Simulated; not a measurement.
**TiZn$_{3}$, one cell by several methods**

```
Ti Zn
1.0
     3.93220    0.00000    0.00000
     0.00000    3.93220    0.00000
     0.00000    0.00000    3.93220
Ti Zn
1 3
Direct
  0.00000 0.00000 0.00000
  0.00000 0.50000 0.50000
  0.50000 0.00000 0.50000
  0.50000 0.50000 0.00000
```

Atom numbers follow the list: Ti1, Zn2, Zn3, Zn4.

The cell is COD entry 1527931, as deposited and not checked against the literature; nothing was relaxed.

All numbers are computed: DFT, PBE, PAW with the program's default frozen-core files, scalar-relativistic; DFT, PBE, all-electron PAW with datasets made for the crystal, scalar-relativistic; DFT, PBE, all-electron LAPW, scalar-relativistic.

For PAW: a Γ-centred 9×9×9 k mesh, Fermi–Dirac smearing of 0.05 eV, cutoff 420 eV, no spin polarisation. The crystal-made all-electron datasets (AE datasets) take a cutoff of 240 eV at this cell. LAPW targets a basis error of 1 meV/atom. The runs share mesh, smearing and spin set-up. Plane-wave (PAW) pressures include the program's estimate of the Pulay term.

Stress and pressure are positive in compression.

In a metal, gradients converge slowly with the k mesh: the values move by tens of per cent from one mesh to another, at times in sign, so only the comparison on one mesh counts.

Levels count from the Fermi level.

| quantity | PAW | AE datasets | LAPW |
| --- | --- | --- | --- |
| pressure (GPa) | -0.78 | -0.78 | -0.78 |
| highest filled level at R (eV) | -1.397 | -1.397 | -1.397 |
| lowest empty level at R (eV) | 1.846 | 1.845 | 1.845 |
| highest filled level at X (eV) | -0.358 | -0.358 | -0.358 |
| lowest empty level at X (eV) | 1.476 | 1.476 | 1.476 |
| highest filled level at M (eV) | -3.015 | -3.015 | -3.015 |
| lowest empty level at M (eV) | 0.236 | 0.236 | 0.236 |
| field gradient Vzz at Zn2 (10²¹ V/m²) | 3.99 | 3.98 | – |

PAW's pressure differs from the LAPW value by about 0.01 GPa or less.

Run times: 3 timed runs behind this (inputs of 4 atoms) took 19 to 34 s of wall time each, on one thread of Intel Xeon Platinum 8488C (Sapphire Rapids). Launch command: `dft run input.yaml --threads 1 --pin off --max-ram 4096MiB --backend cpu --events-out ev --progress --plain --runs-dir out`. The hosts were shared with other jobs. The program was a development build.
